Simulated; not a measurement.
# BaCo2As2 (I4/mmm): settings compared, part 2 of 3

The steps go on from the part before.

### 4 Relaxation of cell and atoms, PBE, collinear spin, ferromagnetic start

Input file input.yaml:

```yaml
crystal:
  lattice:
    - [-2.0009678431, 2.0009678431, 6.1956056272]
    - [2.0009678431, -2.0009678431, 6.1956056272]
    - [2.0009678431, 2.0009678431, -6.1956056272]
  atoms:
    - { symbol: Ba, position: [0.0, 0.0, 0.0] }
    - { symbol: As, position: [0.34291812, 0.34291812, 0.0] }
    - { symbol: As, position: [0.65708188, 0.65708188, 0.0] }
    - { symbol: Co, position: [0.25, 0.75, 0.5], spin: 2.0 }
    - { symbol: Co, position: [0.75, 0.25, 0.5], spin: 2.0 }
hamiltonian:
  xc: pbe
  pseudopotentials: { kind: paw }
magnetization:
  spin_polarized: true
kpoints:
  mp_grid: { grid: [7, 7, 7] }
scf:
  occupations: { method: fermi_dirac, width: 0.05 }
output:
  forces: true
  stress: true
  eigenvalues: true
relax:
  f_tol: 0.01
  max_steps: 40
  cell: { stress_tol: 0.05 }
```

Potentials or basis: built-in PAW.

The run is started by

```sh
$ dft run input.yaml --threads 2 --pin off --max-ram 5632MiB --backend cpu --events-out ev --progress --plain --runs-dir out
```

Log:

```text
Warning: RAYON_NUM_THREADS=2 ignored (pool sized by the plan → 2); use --threads N
basis.fft_grid_basis auto: the FFT boxes are laid along the combinations [[1, 0, 1], [0, 1, 1], [0, 0, 1]] of the cell's own vectors, 4.002, 4.002 and 6.811 Å long. The dense box has 27×27×48 points. Along the cell's own vectors, as sized, it would have 48×48×48, 3.16 times as many. Of the 16 symmetry operations that the crystal satisfies within crystal.symmetry.tolerance (time reversal apart; of a slab, those that keep its plane) the dense box along the cell's own vectors carries 16, and the one as laid loses 12 of those. basis.fft_grid_basis: typed keeps the cell's own vectors: state it where this run's energies or levels are differenced outside the engine with another run's, or held beside a run that keeps those vectors.
Engine: dft, aarch64-unknown-linux-gnu
Pseudopotentials: kind: paw
Pseudopotential: Ba, paw, valence charge 10, recommended cutoff 420 eV (normal), Ba.paw
Pseudopotential: As, paw, valence charge 15, recommended cutoff 420 eV (normal), As.paw
Pseudopotential: Co, paw, valence charge 17, recommended cutoff 420 eV (normal), Co.paw
Functional definition: PBE
  parameter kappa = 0.804
  parameter beta = 0.06672455060314922
  exchange = pbe_x(kappa = kappa, mu = beta*pi^2/3)
  correlation = pbe_c(beta = beta)
Crystal: 5 atoms, lattice volume = 99.226 Å³
Basis set: ecut = 420 eV, 1953 PW (Γ), FFT grids on a1+a3, a2+a3, a3, exchange–correlation on 54×54×96 points (8 copies of the dense FFT grid, shifted against one another)
Bands: 47, of which v1, the nominal top of the filled ones, is band 37 counted from 1 (36 counted from 0)
Symmetry: 16 space group operations
Space group: I4/mmm (ITA 139), of the structure as read, at distance tolerance 4.6e-5 Å
Magnetic group: BNS 139.531 (UNI 1191), of the structure as read, at distance tolerance 4.6e-5 Å
k-points: 40 of 343
Non-local potential: Ba, projectors of the file, l = 0: 3, l = 1: 2, l = 2: 2, l = 3: 2
Non-local potential: As, projectors of the file, l = 0: 2, l = 1: 2, l = 2: 3, l = 3: 1
Non-local potential: Co, projectors of the file, l = 0: 3, l = 1: 2, l = 2: 3, l = 3: 1
PAW form: soft (Blöchl's): semilocal exchange-correlation on the pseudo side does not see the compensation charge
PAW one-centre angular grid: Ba, 194 points (default); XC on 64 Gauss nodes
PAW one-centre angular grid: As, 590 points (default); XC on 64 Gauss nodes
PAW one-centre angular grid: Co, 590 points (default); XC on 64 Gauss nodes
Initial density: superposition of atomic densities (chi_scale 0.1, normalization cell, long waves kept (reshape's long-wave potential 0.02 eV rms))
Starting moments: Σ|m| = 4 μB on 2 of 5 sites
Initial wavefunctions: pseudopotential atomic-orbital guess
Functional: x = pbe(κ = 0.804, μ = 0.2195149727645171), c = pbe(β = 0.06672455060314922)
SCF iter   1: F=—  HF=-25915.742536 eV  |F-HF|=—  |Δ(HF+E_count)|=         —  Δρ=3.09e-2 (↑3.09e-2 ↓2.61e-2)  dr2=7.38e0  dr2_m=4.14e-2  M=3.464 μB ∫|m|=3.755 μB  β_m=0.30  ethr=3.10e-3  ⟨swp⟩=9.0  Hψ=18440  notcnv=0  defer=20
[... 101 lines left out ...]
SCF iter   9: F=-25917.244366 eV  HF=-25917.244366 eV  |F-HF|=4.00e-11  |Δ(HF+E_count)|=  1.09e-11  Δρ=1.27e-7 (↑1.27e-7 ↓8.24e-8)  dr2=4.57e-11  dr2_m=4.79e-13  M=0.897 μB ∫|m|=1.009 μB  ethr=1.00e-12  ⟨swp⟩=4.3  Hψ=11755  notcnv=0
SCF 6 converged in 9 iterations: F = -25917.244366 eV  dr2 = 4.57e-11
relax step   6: F+E_penalty+E_count = -25917.24436564 eV  Δ(F+E_penalty+E_count) = -3.718e-5 eV  max|allowed force component| = 2.692e-3 eV/Å  Δτ_max = 0.0000 Å  P = +0.001 GPa  Ω = 99.038 Å³  stress off target by 1.92e-2 GPa  SCF on the basis re-selected at this cell (its energy is not comparable with the rows above)  (9 SCF iters)
basis re-selected at this cell: Δ(F+E_penalty+E_count) = -3.718e-5 eV, ΔP = +0.003 GPa vs the last step (what re-selecting the basis moved, of the pressure what is left beyond the Pulay correction that the steps carried, after the strain that the cell walked since its last selection, with what the two solves' SCF thresholds leave and, on support functions, any second-order correction that the steps lacked; it is no measure of the basis error at this ecutwfc). This SCF's stress stands 1.92e-2 GPa from its target on what of the cell is left free (relax.cell.stress_tol is 5.00e-2 GPa) and its largest allowed force component is 2.69e-3 eV/Å (relax.f_tol is 1.00e-2 eV/Å): within both
SCF converged after 9 iterations
Magnetization: 0.8972 μB (37.4486 up, 36.5514 down)
Absolute magnetization: 1.0095 μB (∫|ρ↑−ρ↓|, with the PAW one-centre terms)
Spin contamination: 0.0314 ħ² per cell (⟨S²⟩ above its minimum at these occupations)
Per-site moments (μB) at R_I (Å): [(0.012346866684224597, 1.4035659068984694), (-0.0033617522177157157, 0.9605838541276007), (-0.0033617522177159325, 0.960583854127601), (0.4452345178044135, 0.9605838541276007), (0.44523451780441353, 0.9605838541276007)]
Free energy (F): -25917.244366 eV
Harris-Foulkes:  -25917.244366 eV  (|F-HF|=4.00e-11)
Internal energy: -25917.215476 eV  (E = F + TS)
E sigma→0 (E₀):  -25917.229921 eV
Entropy (-TS):   -0.028889 eV (-5.778 meV/atom)
Fermi energy:    12.783030 eV
--- Per-component energies (eV) ---
  E_band       = -1087.006308
  E_kinetic    = 1287.592810
  E_local      = -13809.643920  (includes V_loc(G=0)·N_el)
  E_nonlocal   = -365.243997
  E_hartree    = 6534.938141
  E_xc         = -645.887883
  E_vxc        = -706.615514  (∫ρ·V_xc dr)
  E_paw        = -11934.491454  (= ΣΔE_a)
  E_vpaw       = -562.973013  (= ΣTr[D̂ρ^β])
  E_aug_tail   = 0.000211  (compensation charges beyond the density's cutoff)
  E_ewald      = -6984.479384
  E_smearing   = -0.028889  (= −TS)
  E_closure    = -0.000000  (closes the sum)
  Σ components = -25917.244366   (vs F -25917.244366, Δ=0.00e0)
--- Forces (eV/Å), atoms counted from 1 ---
  atom   1  Ba     0.00000000     0.00000000    -0.00000000
  atom   2  As    -0.00000000     0.00000000     0.00269179
  atom   3  As     0.00000000     0.00000000    -0.00269179
  atom   4  Co    -0.00000000     0.00000000     0.00000000
  atom   5  Co    -0.00000000     0.00000000     0.00000000
  max |Σ_I F_I| component: 3.36e-18 eV/Å
--- Stress (GPa, compression-positive) ---
       -0.008451      -0.000000      -0.000000
       -0.000000      -0.008451      -0.000000
        0.000000       0.000000       0.019223
  P = ⅓ Tr σ = 0.0008 GPa (0.008 kbar)
--- Band table (eV; the first three rows and the last of 80) ---
  k-point 0 ↑: bands = ["-82.2544", "-82.2466", "-45.6861", "-45.6861", "-45.6409", "-45.6409", "-45.3666", "-45.3570", "-22.8003", "-22.8003", "-22.7990", "-22.7990", "-22.7962", "-22.7942", "-22.7884", "-22.7880", "-22.7819", "-22.7800", "-15.3079", "-0.8460", "-0.3039", "-0.3039", "0.2006", "2.2611", "7.5346", "9.0391", "9.2465", "9.2465", "9.7594", "9.7594", "9.7604", "11.3495", "11.3783", "11.7965", "12.0387", "12.0387", "12.1101", "13.0317", "14.9058", "14.9058", "15.2265", "15.7712", "16.4484", "16.4743", "17.0511", "17.8048", "17.8048"]
  k-point 1 ↑: bands = ["-82.2537", "-82.2473", "-45.6871", "-45.6768", "-45.6504", "-45.6401", "-45.3656", "-45.3578", "-22.8008", "-22.8001", "-22.7998", "-22.7992", "-22.7955", "-22.7940", "-22.7883", "-22.7878", "-22.7818", "-22.7803", "-15.2834", "-0.7301", "-0.6604", "-0.4382", "0.6929", "2.1193", "7.8846", "8.8143", "9.0213", "9.1594", "9.3302", "9.8447", "9.9438", "11.2980", "11.4502", "11.6306", "11.6333", "11.7579", "12.4120", "13.1111", "13.7328", "14.7989", "15.2523", "16.2719", "16.9047", "17.0351", "17.3955", "17.7432", "18.1007"]
  k-point 2 ↑: bands = ["-82.2520", "-82.2489", "-45.6894", "-45.6719", "-45.6559", "-45.6383", "-45.3635", "-45.3597", "-22.8018", "-22.8015", "-22.7998", "-22.7995", "-22.7942", "-22.7934", "-22.7881", "-22.7874", "-22.7817", "-22.7809", "-15.2291", "-0.9412", "-0.7225", "-0.4989", "1.3454", "1.9237", "7.5375", "7.8313", "9.1262", "9.4452", "9.5419", "9.8205", "10.2155", "10.9173", "11.1919", "11.2810", "11.3917", "11.5750", "12.4763", "12.8167", "13.2735", "13.7905", "15.7511", "16.3528", "16.4683", "16.7296", "16.8257", "17.4873", "19.4335"]
  k-point 39 ↓: bands = ["-81.7230", "-81.7158", "-45.1055", "-45.1053", "-45.0639", "-45.0638", "-44.9700", "-44.9612", "-22.8019", "-22.8016", "-22.8003", "-22.8000", "-22.7949", "-22.7930", "-22.7909", "-22.7894", "-22.7820", "-22.7803", "-15.2884", "-1.0637", "-0.5319", "-0.2736", "1.1312", "1.7407", "8.2206", "8.6087", "9.3081", "9.4520", "9.6160", "9.8952", "10.5236", "11.5459", "11.8833", "11.9739", "12.2954", "12.5822", "12.6355", "13.1953", "13.9609", "14.3753", "14.8396", "16.1390", "16.8372", "16.9577", "17.0144", "17.8540", "18.0093"]
--- Relaxed structure (5 steps of the walk, 5 accepted, 1 SCFs on fresh bases) ---
  F+E_penalty+E_count = -25917.24436564 eV   max|allowed force component| = 2.692e-3 eV/Å   (the final SCF, on the basis selected at the relaxed cell)
  cell:  # Å, volume = 99.0379 Å³
    - [-1.9821000201324286, 1.9821000201324286, 6.302172764506108]
    - [1.9821000201324286, -1.9821000201324286, 6.302172764506108]
    - [1.9821000201324286, 1.9821000201324286, -6.302172764506108]
  atoms:
    - { symbol: Ba, position: [1.0499720973771783e-20, 1.0499720973771873e-20, 1.0437100679286317e-34] }
    - { symbol: As, position: [0.34697613486217205, 0.34697613486217205, -2.3789922020067925e-35] }
    - { symbol: As, position: [0.653023865137828, 0.653023865137828, -2.441174468706673e-35] }
    - { symbol: Co, position: [0.24999999999999992, 0.7500000000000002, 0.5000000000000002] }
    - { symbol: Co, position: [0.7500000000000002, 0.24999999999999992, 0.5000000000000002] }
```

Wall time 86 s (2 threads of Arm Neoverse V2, shared host); peak memory 0.61 GiB.

What came out:

- Free energy: -25917.2444 eV
- Relaxed volume: 19.81 Å³/atom
- Relaxed cell: a = 6.897 Å, b = 6.897 Å, c = 6.897 Å, α = 146.60°, β = 146.60°, γ = 47.96°
- Space group after relaxing (to 0.05 Å): I4/mmm (No. 139)
- Energy gained by relaxing: 6.6 meV/atom
- Ionic steps: 6
- Pressure after relaxing: 0.0 GPa
- Band gap on the k mesh: none (metal or under the smearing width)
- Net moment: 0.90 μB per cell
- Absolute moment: 1.01 μB per cell
- Site moments: Ba +0.01; As -0.00; Co +0.45 μB

Forces on the atoms (eV/Å):
```
Ba   0.000  0.000  0.000
As   0.000  0.000  0.003
As   0.000  0.000 -0.003
Co   0.000  0.000  0.000
Co   0.000  0.000  0.000
```

The path:
```csv
step,energy change (eV),largest force (eV/Å),volume (Å³)
1,0.0000,0.5745,99.23
2,-0.0267,0.1270,98.25
3,-0.0320,0.0119,98.94
4,-0.0326,0.0118,99.11
5,-0.0327,0.0028,99.04
6,-0.0328,0.0027,99.04
```

Final structure:
```cif
data_structure
_symmetry_space_group_name_H-M 'P 1'
_symmetry_Int_Tables_number 1
_cell_length_a 6.8975
_cell_length_b 6.8975
_cell_length_c 6.8975
_cell_angle_alpha 146.599
_cell_angle_beta 146.599
_cell_angle_gamma 47.958
_cell_volume 99.04
loop_
_atom_site_label
_atom_site_type_symbol
_atom_site_fract_x
_atom_site_fract_y
_atom_site_fract_z
_atom_site_occupancy
Ba1 Ba 0.00000 0.00000 0.00000 1
As1 As 0.34698 0.34698 0.00000 1
As2 As 0.65302 0.65302 0.00000 1
Co1 Co 0.25000 0.75000 0.50000 1
Co2 Co 0.75000 0.25000 0.50000 1
```

Caveat: the plane-wave basis is chosen anew once the cell has moved, so the energies of steps on either side of that aren't comparable.

### 5 Relaxation of cell and atoms, PBE+D3(BJ), collinear spin, ferromagnetic start

input.yaml: that of step 4 with these lines changed.

```diff
@@ -14,2 +14,3 @@
   pseudopotentials: { kind: paw }
+  dispersion: d3bj
 magnetization:
@@ -24,2 +25,6 @@
   eigenvalues: true
+  write_density: true
+  write_potential: true
+  elf: true
+  volumetric_format: npy
 relax:
```

Potentials or basis: built-in PAW.

The run is started by

```sh
$ dft run input.yaml --threads 2 --pin off --max-ram 5632MiB --backend cpu --events-out ev --progress --plain --runs-dir out
```

Log:

```text
Warning: RAYON_NUM_THREADS=2 ignored (pool sized by the plan → 2); use --threads N
basis.fft_grid_basis auto: the FFT boxes are laid along the combinations [[1, -1, 0], [0, 1, 0], [1, 0, 1]] of the cell's own vectors, 5.660, 6.811 and 4.002 Å long. The dense box has 40×48×27 points. Along the cell's own vectors, as sized, it would have 48×48×48, 2.13 times as many. Of the 16 symmetry operations that the crystal satisfies within crystal.symmetry.tolerance (time reversal apart; of a slab, those that keep its plane) the dense box along the cell's own vectors carries 16, and the one as laid loses 14 of those. basis.fft_grid_basis: typed keeps the cell's own vectors: state it where this run's energies or levels are differenced outside the engine with another run's, or held beside a run that keeps those vectors. Those combinations have planes normal to reciprocal vector 3, as the cell's own vectors have. Each planar average written beside output.write_density, output.write_potential has a row for each plane of the box: 27. The volumetric files lie along those combinations, not along the cell's own vectors: a cube or XSF file states them, and fields.json those of NumPy files.
Engine: dft, aarch64-unknown-linux-gnu
Pseudopotentials: kind: paw
Pseudopotential: Ba, paw, valence charge 10, recommended cutoff 420 eV (normal), Ba.paw
Pseudopotential: As, paw, valence charge 15, recommended cutoff 420 eV (normal), As.paw
Pseudopotential: Co, paw, valence charge 17, recommended cutoff 420 eV (normal), Co.paw
Functional definition: PBE
[... 280 lines left out ...]
  k-point 2 ↑: bands = ["-81.2841", "-81.2793", "-44.6878", "-44.6620", "-44.6382", "-44.6123", "-44.4984", "-44.4928", "-21.9962", "-21.9960", "-21.9944", "-21.9942", "-21.9940", "-21.9935", "-21.9842", "-21.9836", "-21.9769", "-21.9759", "-14.2480", "-0.1452", "0.1670", "0.3847", "2.1629", "2.6735", "8.2677", "8.6492", "9.7880", "10.1100", "10.3341", "10.7197", "11.1570", "11.8194", "11.9126", "12.0429", "12.3593", "12.5379", "13.6881", "13.7136", "14.4027", "14.5289", "16.7216", "17.2943", "17.4465", "17.6375", "17.8435", "18.3946", "20.4372"]
  k-point 39 ↓: bands = ["-81.2874", "-81.2761", "-44.6796", "-44.6794", "-44.6197", "-44.6195", "-44.5023", "-44.4892", "-21.9970", "-21.9949", "-21.9948", "-21.9946", "-21.9936", "-21.9933", "-21.9840", "-21.9827", "-21.9779", "-21.9763", "-14.3465", "-0.3628", "0.3744", "0.7476", "2.0022", "2.4267", "8.8621", "9.1264", "9.8900", "9.9695", "10.5020", "10.8148", "10.8177", "12.0939", "12.3842", "12.7326", "12.9032", "13.0237", "13.2224", "13.7967", "14.6458", "15.0385", "15.5301", "17.2591", "17.9908", "18.0793", "18.1283", "18.9526", "19.2000"]
--- Relaxed structure (10 steps of the walk, 9 accepted, 1 SCFs on fresh bases) ---
  F+E_penalty+E_count = -25919.24920200 eV   max|allowed force component| = 6.442e-3 eV/Å   (the final SCF, on the basis selected at the relaxed cell)
  cell:  # Å, volume = 93.8712 Å³
    - [-1.9157441171315421, 1.9157441171315421, 6.394367506026282]
    - [1.9157441171315421, -1.9157441171315421, 6.394367506026282]
    - [1.9157441171315421, 1.9157441171315421, -6.394367506026282]
  atoms:
    - { symbol: Ba, position: [1.749953495628629e-19, 1.7499534956286291e-19, 3.781851097181961e-35] }
    - { symbol: As, position: [0.3511480545760559, 0.3511480545760559, 8.024239457901395e-36] }
    - { symbol: As, position: [0.648851945423944, 0.648851945423944, -5.080144348431215e-35] }
    - { symbol: Co, position: [0.24999999999999992, 0.7500000000000001, 0.5000000000000001] }
    - { symbol: Co, position: [0.7500000000000001, 0.24999999999999992, 0.5000000000000001] }
```

rho_z.tsv:

```text
# z_ang	rho[e/angstrom^3]	rho_spin[e/angstrom^3]
# format = dft-planar-average/11
# lattice	-1.915744117	1.915744117	6.394367506
# lattice	1.915744117	-1.915744117	6.394367506
# lattice	1.915744117	1.915744117	-6.394367506
# sites	5
# site	56	0.000000000	0.000000000	0.000000000
# site	33	-0.000000000	0.000000000	4.490739420
# site	33	-0.000000000	0.000000000	8.297995592
# site	27	1.915744117	-0.000000000	3.197183753
# site	27	-0.000000000	1.915744117	3.197183753
0.000000	1.196489e0	-5.173825e-10
0.257209	1.137799e0	-4.808697e-10
0.514418	9.855924e-1	-3.721585e-10
0.771627	7.955216e-1	-1.901365e-10
1.028836	6.221238e-1	6.920095e-11
1.286045	4.963826e-1	4.342939e-10
[... 19 lines left out ...]
6.430226	9.855924e-1	-3.721585e-10
6.687435	1.137799e0	-4.808697e-10
```

v_z.tsv:

```text
# z_ang	v_es[eV]	v_tot_up[eV]	v_tot_dn[eV]
# format = dft-planar-average/11
# xc	pbe
# density_cutoff_ev	1680
# datasets	Ba=:simpson_from_first_knot:soft	As=:simpson_from_first_knot:soft	Co=:simpson_from_first_knot:soft
# lattice	-1.915744117	1.915744117	6.394367506
# lattice	1.915744117	-1.915744117	6.394367506
# lattice	1.915744117	1.915744117	-6.394367506
# sites	5
# site	56	0.000000000	0.000000000	0.000000000
# site	33	-0.000000000	0.000000000	4.490739420
# site	33	-0.000000000	0.000000000	8.297995592
# site	27	1.915744117	-0.000000000	3.197183753
# site	27	-0.000000000	1.915744117	3.197183753
0.000000	8.074700e0	-3.583683e0	-3.583683e0
0.257209	8.031604e0	-3.596851e0	-3.596851e0
0.514418	7.918612e0	-3.612600e0	-3.612600e0
0.771627	7.778260e0	-3.587173e0	-3.587173e0
1.028836	7.642828e0	-3.514869e0	-3.514869e0
1.286045	7.520572e0	-3.428738e0	-3.428738e0
[... 19 lines left out ...]
6.430226	7.918612e0	-3.612600e0	-3.612600e0
6.687435	8.031604e0	-3.596851e0	-3.596851e0
```

It took 3.5 min on 2 threads of Arm Neoverse V2, shared host; peak memory 0.64 GiB.

What came out:

- Free energy: -25919.2492 eV
- Relaxed volume: 18.77 Å³/atom
- Relaxed cell: a = 6.945 Å, b = 6.945 Å, c = 6.945 Å, α = 147.97°, β = 147.97°, γ = 45.92°
- Space group after relaxing (to 0.05 Å): I4/mmm (No. 139)
- Energy gained by relaxing: 17.5 meV/atom
- Ionic steps: 10
- Pressure after relaxing: 0.0 GPa
- Largest force after relaxing: 0.006 eV/Å
- Band gap on the k mesh: none (metal or under the smearing width)
- Net moment: 0.00 μB per cell
- Absolute moment: 0.00 μB per cell

Forces in eV/Å, atoms in the order of the input:
```
Ba   0.000  0.000  0.000
As   0.000  0.000 -0.006
As   0.000  0.000  0.006
Co   0.000  0.000  0.000
Co   0.000  0.000  0.000
```

Step by step:
```tsv
step	energy change (eV)	largest force (eV/Å)	volume (Å³)
1	0.0000	0.5558	99.23
2	-0.0654	0.1036	93.39
3	-0.0782	0.0335	94.81
4	-0.0831	0.0375	94.97
5	-0.0863	0.0158	94.66
6	-0.0872	0.0069	94.35
7	-0.0880	0.0111	94.02
8	-0.0882	0.0189	93.97
9	-0.0884	0.0063	93.87
10	-0.0874	0.0064	93.87
```

Final structure:
```xyz
5
Lattice="-1.9157 1.9157 6.3944 1.9157 -1.9157 6.3944 1.9157 1.9157 -6.3944" Properties=species:S:1:pos:R:3 pbc="T T T"
Ba    0.0000    0.0000    0.0000
As    0.0000    0.0000    4.4907
As    0.0000    0.0000    8.2980
Co    1.9157    0.0000    3.1972
Co    0.0000    1.9157    3.1972
```

Caveat: the magnetic or orbital state may not be the lowest; the starting moments collapsed, and a magnetic state may lie lower; the plane-wave basis is chosen anew once the cell has moved, so the energies of steps on either side of that aren't comparable; pairwise dispersion overbinds metals, which lowers pressure and volume; the starting moments weren't kept.

(Continued in part 3 of 3.)
